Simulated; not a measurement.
# Fe2Si: the cost of one run

Method: DFT, PBE, PAW with the program's default frozen-core files, scalar-relativistic.

## Step 1: The structure to begin with

Symmetry: I4/mmm, No. 139, tetragonal system. Conventional cell: a = 2.695 Å, b = 2.695 Å, c = 8.905 Å, α = 90.00°, β = 90.00°, γ = 90.00°. Around Fe (site symmetry 4mm) lie 4 Si at 2.38 Å and 8 Fe at 2.49 to 2.69 Å. Si (site symmetry 4/mmm) has 8 Fe at 2.38 Å and 4 Si at 2.69 Å as nearest neighbours.

As a file:

```cif
data_structure
_symmetry_space_group_name_H-M 'P 1'
_symmetry_Int_Tables_number 1
_cell_length_a 4.8432
_cell_length_b 4.8432
_cell_length_c 4.8432
_cell_angle_alpha 147.692
_cell_angle_beta 147.692
_cell_angle_gamma 46.340
_cell_volume 32.34
loop_
_atom_site_label
_atom_site_type_symbol
_atom_site_fract_x
_atom_site_fract_y
_atom_site_fract_z
_atom_site_occupancy
Fe1 Fe 0.33963 0.33963 0.00000 1
Fe2 Fe 0.66037 0.66037 0.00000 1
Si1 Si 0.00000 0.00000 0.00000 1
```

Atoms are numbered in the order of the input: Fe1, Fe2, Si3.

## Step 2: Moments start +-; collinear moments without spin-orbit coupling, PAW

input.yaml reads:

```yaml
crystal:
  lattice:
    - [-1.347484, 1.347484, 4.452568]
    - [1.347484, -1.347484, 4.452568]
    - [1.347484, 1.347484, -4.452568]
  atoms:
    - { symbol: Fe, position: [0.339632, 0.339632, 0.0], spin: 3.0 }
    - { symbol: Fe, position: [0.660368, 0.660368, 0.0], spin: -3.0 }
    - { symbol: Si, position: [0.0, 0.0, 0.0] }
magnetization:
  spin_polarized: true
kpoints:
  mp_grid: { grid: [15, 15, 15] }
scf:
  occupations: { method: fermi_dirac, width: 0.025 }
  lower_state_search: "off"
hamiltonian:
  xc: pbe
  pseudopotentials: { kind: paw }
output:
  forces: true
  stress: true
  eigenvalues: true
  write_density: true
  write_potential: true
  elf: true
  volumetric_format: npy
```

Started as:

```
$ dft run input.yaml --threads 2 --pin off --max-ram 6144MiB --backend cpu --events-out ev --progress --plain --runs-dir out
```

**Question.** How long does this run take on 2 threads of Arm Neoverse V2, shared host, and how much memory does it need?

About 1.8 min, with a peak of 0.72 GiB.
